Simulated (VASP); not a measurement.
# CsH: single point with PBE

CsH:

```
Cs H
1.0
     3.81841    0.00000    0.00000
     0.00000    3.81841    0.00000
     0.00000    0.00000    3.81841
Cs H
1 1
Direct
  0.00000 0.00000 0.00000
  0.50000 0.50000 0.50000
```

The cell comes from a database or a generator and needn't be the stable form of this composition.

- Program: VASP 6.6.1
- Task: single point
- Functional: PBE
- Potentials or basis: VASP PAW PBE potentials, release 64 (Cs_sv_GW, H_GW)
- Cutoff: 500 eV
- k mesh: 3 × 3 × 3
- Occupations: gaussian, width 0.02 eV
- Spin: no spin polarisation
- Further INCAR settings: ALGO = Fast; EDIFF = 1e-07

The pressure is 0.3 GPa and the band gap on the k mesh is 3.98 eV, indirect (least direct gap 4.12 eV).

Levels at points of the mesh, in eV from the valence-band top:
| k point | band 2 | band 3 | band 4 | band 5 | band 6 | band 7 | band 8 | band 9 |
| --- | --- | --- | --- | --- | --- | --- | --- | --- |
| (0.00, 0.00, 0.00) | -7.25 | -7.25 | -7.25 | -1.34 | 4.01 | 4.01 | 7.79 | 10.49 |

It took 5.7 s on 1 thread of AMD EPYC 9R45 (Zen 5) (shared host), peak memory 0.12 GiB.

Caveat: the k mesh is coarse (spacing up to 0.55 Å⁻¹), so the values aren't converged; spin-orbit coupling is left out, which moves the levels of the heavy elements; an odd mesh through Γ misses points on the zone boundary, where band edges often lie. A hybrid or GW would open this gap; PBE tends to underestimate it.
